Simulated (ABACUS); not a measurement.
Sn2Pt in ABACUS: the effect of functional

Sn2Pt:

```xyz
3
Lattice="-3.1909 0.0000 3.1909 0.0000 3.1909 3.1909 -3.1909 3.1909 0.0000" Properties=species:S:1:pos:R:3 pbc="T T T"
Pt    0.0000    0.0000    0.0000
Sn   -1.5955    1.5955    1.5955
Sn   -4.7864    4.7864    4.7864
```

The cell isn't the ideal one: volume scaled by 0.98.

Alike in all runs:

```yaml
Program: ABACUS 3.10.1
Task: equation of state
Potentials_or_basis: SG15 ONCV 1.2 PBE
Cutoff: 1143 eV
Density_cutoff: 4572 eV
Basis: plane waves
k_mesh: 5 × 5 × 5
Occupations: fermi-dirac, width 0.05 eV
Spin: no spin polarisation
```

```csv
functional,pressure (GPa)
LDA,-0.1
PBEsol,3.3
TPSS,?
```

**Question.** What does the run with functional TPSS give?

**Answer.** Pressure 5.8 GPa.

Caveats: the potentials were made for another functional, which shifts forces and pressure.

Wall times with 3 atoms in the input: LDA equation of state, 10 s; PBEsol equation of state, 11 s; TPSS equation of state, 41 s. They ran on 4 MPI ranks of Intel Xeon Platinum 8375C (Ice Lake). Each time covers all that its run computed. The hosts were shared with other jobs.
